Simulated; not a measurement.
Structure: SbSI (started from an entry of an open crystallographic database), at its r2SCAN+rVV10 minimum. Sb is surrounded by 3 S at 2.48–2.69 Å and 2 I at 3.11 Å; S is surrounded by 3 Sb at 2.48–2.69 Å; I is surrounded by 2 Sb at 3.11 Å.

Space group Pnma (No. 62). a = 8.625 Å, b = 4.087 Å, c = 10.235 Å, α = 90.00°, β = 90.00°, γ = 90.00°

| atom | site | symmetry | x | y | z |
| --- | --- | --- | --- | --- | --- |
| Sb | 4c | .m. | 0.1176 | 0.2500 | 0.8762 |
| S | 4c | .m. | 0.8458 | 0.2500 | 0.9549 |
| I | 4c | .m. | 0.5091 | 0.2500 | 0.1733 |

5 runs of the program on this cell differ in the functional (and in the settings that go with it). Levels are in eV from each run's valence top; v1 is the last filled band, c1 the first empty one.

Run A, mean stress +0.9 GPa (compression positive):

| point | v4 | v3 | v2 | v1 | c1 | c2 |
| --- | --- | --- | --- | --- | --- | --- |
| Γ | -0.72 | -0.51 | -0.51 | -0.21 | 2.20 | 2.23 |
| X | -0.53 | -0.53 | -0.14 | -0.14 | 2.43 | 2.43 |
| S | -0.79 | -0.79 | -0.79 | -0.79 | 3.28 | 3.28 |
| Y | -0.94 | -0.94 | -0.63 | -0.63 | 2.69 | 2.69 |
| Z | -0.29 | -0.29 | -0.11 | -0.11 | 2.03 | 2.03 |
| U | -0.20 | -0.20 | -0.13 | -0.13 | 1.91 | 1.91 |

Run B, mean stress 0.0 GPa (compression positive):

| point | v4 | v3 | v2 | v1 | c1 | c2 |
| --- | --- | --- | --- | --- | --- | --- |
| Γ | -0.80 | -0.64 | -0.55 | -0.30 | 3.20 | 3.26 |
| X | -0.68 | -0.68 | -0.23 | -0.23 | 3.48 | 3.48 |
| S | -0.92 | -0.92 | -0.92 | -0.92 | 4.37 | 4.37 |
| Y | -1.10 | -1.10 | -0.73 | -0.73 | 3.75 | 3.75 |
| Z | -0.34 | -0.34 | -0.18 | -0.18 | 3.01 | 3.01 |
| U | -0.30 | -0.30 | -0.16 | -0.16 | 2.89 | 2.89 |

Run C, mean stress -2.0 GPa (compression positive):

| point | v4 | v3 | v2 | v1 | c1 | c2 |
| --- | --- | --- | --- | --- | --- | --- |
| Γ | -0.64 | -0.56 | -0.46 | -0.24 | 1.86 | 1.91 |
| X | -0.46 | -0.46 | -0.12 | -0.12 | 2.08 | 2.08 |
| S | -0.73 | -0.73 | -0.73 | -0.73 | 2.88 | 2.88 |
| Y | -0.89 | -0.89 | -0.64 | -0.64 | 2.37 | 2.37 |
| Z | -0.33 | -0.33 | -0.09 | -0.09 | 1.63 | 1.63 |
| U | -0.19 | -0.19 | -0.14 | -0.14 | 1.50 | 1.50 |

Run D, mean stress +0.1 GPa (compression positive):

| point | v4 | v3 | v2 | v1 | c1 | c2 |
| --- | --- | --- | --- | --- | --- | --- |
| Γ | -0.75 | -0.57 | -0.52 | -0.26 | 2.59 | 2.65 |
| X | -0.62 | -0.62 | -0.18 | -0.18 | 2.85 | 2.85 |
| S | -0.86 | -0.86 | -0.86 | -0.86 | 3.73 | 3.73 |
| Y | -1.03 | -1.03 | -0.67 | -0.67 | 3.13 | 3.13 |
| Z | -0.30 | -0.30 | -0.14 | -0.14 | 2.40 | 2.40 |
| U | -0.24 | -0.24 | -0.13 | -0.13 | 2.28 | 2.28 |

Run E, mean stress +1.8 GPa (compression positive):

| point | v4 | v3 | v2 | v1 | c1 | c2 |
| --- | --- | --- | --- | --- | --- | --- |
| Γ | -0.66 | -0.54 | -0.47 | -0.23 | 1.95 | 1.99 |
| X | -0.48 | -0.48 | -0.12 | -0.12 | 2.18 | 2.18 |
| S | -0.74 | -0.74 | -0.74 | -0.74 | 2.98 | 2.98 |
| Y | -0.89 | -0.89 | -0.63 | -0.63 | 2.44 | 2.44 |
| Z | -0.31 | -0.31 | -0.10 | -0.10 | 1.75 | 1.75 |
| U | -0.20 | -0.20 | -0.14 | -0.14 | 1.62 | 1.62 |

Problem. Match the runs to LDA, PBE, r2SCAN, HSE06, PBE0.

Solution. A is r2SCAN, B is PBE0, C is LDA, D is HSE06, E is PBE. In order of the gap: LDA 1.50, PBE 1.62, r2SCAN 1.91, HSE06 2.28, PBE0 2.89 eV.

Calculated for a static, non-magnetic cell.

Spin-orbit coupling is left out, which matters wherever the heavy atoms make up the band edges.

The program warns that its thresholds are loose for a hybrid's stress.

The meshes of the hybrids are coarse, so their gaps aren't converged to the digits shown.

Run times: 7 timed runs behind this (inputs of 12 atoms) took 20 s to 6.5 min of wall time each (median 79 s), on 4 threads of Arm Neoverse V2. Of these: LDA single point, 20 s; PBE band structure, 39 s; r2SCAN single point, 41 s; r2SCAN+rVV10 relaxation, 3.2 min; HSE06 single point, 6.4 min; PBE0 single point, 6.5 min. Launch command: `dft run input.yaml --threads 4 --pin off --max-ram 7372MiB --backend cpu --events-out ev --progress --plain --runs-dir out`. Each time covers all that its run computed. The hosts were shared, so the times are rough. The program was a development build.
